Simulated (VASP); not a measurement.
Runs of VASP 6.6.1 on CSO. The structure is trigonal, space group R3m (No. 160). The conventional cell has a = 6.044 Å, b = 6.044 Å, c = 5.810 Å, α = 90.00°, β = 90.00°, γ = 120.00°. C (site symmetry 3m) is surrounded by 1 O at 1.18 Å. S (site symmetry 3m) is surrounded by 1 C at 1.56 Å. O (site symmetry 3m) is surrounded by 1 C at 1.18 Å. The cell comes from a database or a generator and needn't be the stable form of this composition.

| task | cell | gap on the mesh (eV) | pressure (GPa) | largest force (eV/Å) |
| --- | --- | --- | --- | --- |
| relaxation of shape and atoms at fixed volume | atoms relaxed at fixed volume from: a relaxed cell with its volume scaled by 0.94 | (b) | 0.5 | 0.01 |
| relaxation of shape and atoms at fixed volume | atoms relaxed at fixed volume | 4.55 | 0.0 | - |
| relaxation of shape and atoms at fixed volume | atoms relaxed at fixed volume from: a relaxed cell with its volume scaled by 1.04 | 4.61 | -0.2 | - |
| relaxation of cell and atoms | relaxed | 4.55 | 0.0 | 0.01 |
| relaxation of shape and atoms at fixed volume | atoms relaxed at fixed volume from: a relaxed cell with its volume scaled by 0.96 | (a) | 0.4 | - |
| relaxation of shape and atoms at fixed volume | atoms relaxed at fixed volume from: a relaxed cell with its volume scaled by 0.98 | 4.51 | 0.2 | - |
| relaxation of shape and atoms at fixed volume | atoms relaxed at fixed volume from: a relaxed cell with its volume scaled by 1.06 | 4.63 | -0.3 | - |
| relaxation of shape and atoms at fixed volume | atoms relaxed at fixed volume from: a relaxed cell with its volume scaled by 1.02 | 4.58 | -0.1 | - |

Alike in all rows: level rev-vdW-DF2; potentials or basis VASP PAW PBE potentials, release 64 (C, S, O); no spin polarisation; k mesh 9 × 9 × 7; cutoff (eV) 600; smearing gaussian 0.03 eV.

Fill in the values left out.

(a) 4.48; (b) 4.44.

Caveats: the standard files for N, O and F lose accuracy on very short bonds; the PAW data sets were made with another functional, which shifts forces and pressure a little; an odd mesh through Γ misses points on the zone boundary, where band edges often lie; the relaxation stopped at its first step, so nothing moved (some runs).

Wall time of the runs with 3 atoms in the input: rev-vdW-DF2 relaxation (7 runs), 58 s to 9.9 min each; rev-vdW-DF2 cell relaxation, 27 min. They ran on one MPI rank of AMD EPYC 9R45 (Zen 5). Launch command: `mpirun -np 1 vasp_std > vasp.out`. Each time covers all that its run computed. The hosts were shared, so the times are rough.
